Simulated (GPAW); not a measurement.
CuI:

```
I Cu
1.0
     4.31000    0.00000    0.00000
    -2.15500    3.73257    0.00000
     0.00000    0.00000    7.09000
I Cu
2 2
Cartesian
  2.1550 1.2442 6.2747
  0.0000 2.4884 2.7296
  2.1550 1.2442 3.5450
  0.0000 2.4884 0.0000
```

Measurements of this composition are mostly on another form, of space group No. 216.

Base run:

```yaml
Program: GPAW 26.7.0
Functional: PBEsol
Potentials_or_basis: PAW data sets generated in the run's folder for this functional
Cutoff: 600 eV
Basis: pw
k_mesh: 6 × 6 × 3
Occupations: fermi-dirac, width 0.05 eV
Spin: no spin polarisation
```

Its results: band gap on the k mesh 1.01 eV, direct; pressure -2.6 GPa; largest force 0.147 eV/Å.

Problem. The run is repeated on the same cell with these changes: functional from PBEsol to LDA; potentials or basis from PAW data sets generated in the run's folder for this functional to the program's PAW data sets (release 1.2.1) made for this functional. What comes out?

Solution. Band gap on the k mesh 0.94 eV, direct; pressure -4.5 GPa; largest force 0.126 eV/Å.

Caveats: with these Cu and Au data sets, volumes or pressures lay over 1.5 % or 2 GPa off other programs in two to four cells of ten; spin-orbit coupling is left out, which moves the levels of the heavy elements.

Wall time of the runs with 4 atoms in the input: PBEsol band structure, 52 s; LDA band structure, 53 s. They ran on one thread of AMD EPYC 9R45 (Zen 5). The times give a sense of scale, and aren't a controlled comparison. The hosts were shared, so the times are rough.
